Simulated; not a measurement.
This run on NdN needs a look.

input.yaml

```yaml
crystal:
  lattice:
    - [0.0, 2.566, 2.566]
    - [2.566, 0.0, 2.566]
    - [2.566, 2.566, 0.0]
  atoms:
    - { symbol: nd, position: [0.5, 0.5, 0.5], spin: 3.0 }
    - { symbol: "N", position: [0.0, 0.0, 0.0] }
hamiltonian:
  xc: pbe
  pseudopotentials: { kind: paw }
magnetization:
  spin_polarized: true
kpoints:
  mp_grid: { grid: [5, 5, 5] }
scf:
  occupations: { method: fermi_dirac, width: 0.05 }
  max_iter: 50
output:
  forces: true
  stress: true
  eigenvalues: true
```

Potentials or basis: built-in PAW.

The run is started by

```console
$ dft run input.yaml --threads 2 --pin off --max-ram 5632MiB --backend cpu --events-out ev --progress --plain --runs-dir out
```

Output:

```text
Error: YAML parse error: error: line 7 column 17: `nd` is not an element symbol (H … Og, case-exact)
 --> <input>:7:17
  |
5 |     - [2.566, 2.566, 0.0]
6 |   atoms:
7 |     - { symbol: nd, position: [0.5, 0.5, 0.5], spin: 3.0 }
  |                 ^ `nd` is not an element symbol (H … Og, case-exact)
8 |     - { symbol: "N", position: [0.0, 0.0, 0.0] }
9 | hamiltonian:
  |
```

Q: How did it end, and where is the flaw?

A: The input was rejected before any iteration. The input holds a flaw that was put in on purpose: an unknown element (crystal.atoms[0].symbol = nd).

Timing: the run behind this (2 atoms in its input) lasted 0.04 s of wall time on 2 threads of AMD EPYC 7R13 (Zen 3). The host was shared with other jobs. The program was a development build.
